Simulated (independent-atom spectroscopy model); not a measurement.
**Electron backscattering and penetration of K₃Cu₂O₄**

Material: K₃Cu₂O₄, density 3.456 g/cm³ (from a DFT-relaxed cell). Monte Carlo simulation with 6000 electron tracks, free-atom Dirac elastic cross sections and the Joy-Luo stopping power; no straggling, secondaries or channelling.

Beam tilt 70° from the normal.

| beam (keV) | backscatter coefficient | mean exit energy / beam energy | depth holding 99 % of tracks (nm) | median deposition depth (nm) | radius holding 90 % of exits (nm) |
| --- | --- | --- | --- | --- | --- |
| 5 | 0.52 | 0.77 | 210 | 52 | 150 |
| 7 | 0.53 | 0.78 | 390 | 92 | 250 |
| 10 | 0.53 | 0.79 | 670 | 170 | 450 |

Run: 0.53 s of CPU time on 1 thread of Intel(R) Xeon(R) Processor @ 2.60GHz (shared host), peak memory 0.87 GiB.
